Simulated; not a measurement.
RbO: what symmetry allows forces and stress to be

```yaml
crystal:
  lattice:
    - [-2.10050, 2.99150, 3.53750]
    - [2.10050, -2.99150, 3.53750]
    - [2.10050, 2.99150, -3.53750]
  atoms:
    - { symbol: Rb, position: [0.25000, 0.25000, 0.00000] }
    - { symbol: Rb, position: [0.78180, 0.78180, 0.00000] }
    - { symbol: O, position: [0.62500, 0.00000, 0.62500] }
    - { symbol: O, position: [0.37500, 0.00000, 0.37500] }
```

Method: DFT PBE, scalar-relativistic, plane waves, PAW.

Settings: cutoff 420 eV, Γ-centred mesh 8×8×8 on the computed 4-atom cell, Gaussian smearing of 0.02 eV; no spin polarisation.

This distorted cell has space group Imm2, with 4 operations.

Task: Without a calculation: in which directions can each atom feel a force?

Result: A force must be left unchanged by every operation that keeps its atom in place, so it lies in the space that those operations leave fixed. Atoms that the group maps onto each other feel forces of one size.
```json
{"atom": "Rb1", "site symmetry": "mm2", "operations at the site": "4", "equivalent to atom": "1", "allowed force (Cartesian)": "along (0.00, 0.00, 1.00)"}
{"atom": "Rb2", "site symmetry": "mm2", "operations at the site": "4", "equivalent to atom": "2", "allowed force (Cartesian)": "along (0.00, 0.00, 1.00)"}
{"atom": "O3", "site symmetry": "m..", "operations at the site": "2", "equivalent to atom": "3", "allowed force (Cartesian)": "in the plane normal to (1.00, 0.00, 0.00)"}
{"atom": "O4", "site symmetry": "m..", "operations at the site": "2", "equivalent to atom": "3", "allowed force (Cartesian)": "in the plane normal to (1.00, 0.00, 0.00)"}
```

That leaves 4 independent force components of 12, tied by 1 condition that the forces sum to zero, so 3 remain. A relaxation in this cell that keeps the symmetry moves the atoms in these directions alone.

Task: And the stress tensor?

Result: It must be invariant under the point group, which leaves 3 independent components: yz, xz, xy vanish.

Task: Do the computed values obey this?

Result: Yes. Forces (eV/Å):
```
Rb1  0.000  0.000  0.480
Rb2  0.000  0.000 -0.775
O3   0.000  0.210  0.147
O4   0.000 -0.210  0.147
```

Stress (GPa, compression positive, xx yy zz yz xz xy): -0.01 2.61 0.56 0.00 0.00 0.00. The program imposes the same operations on density, forces and stress, so this confirms the analysis and is no independent test of the calculation.

Timing: the PBE single point behind this (4 atoms in its input) took 36 s of wall time on one thread (processor not recorded). Launch command: `dft run input.yaml --threads 1 --pin off --max-ram 1331MiB --backend cpu --events-out ev --progress --plain --runs-dir out`. The program was a development build.
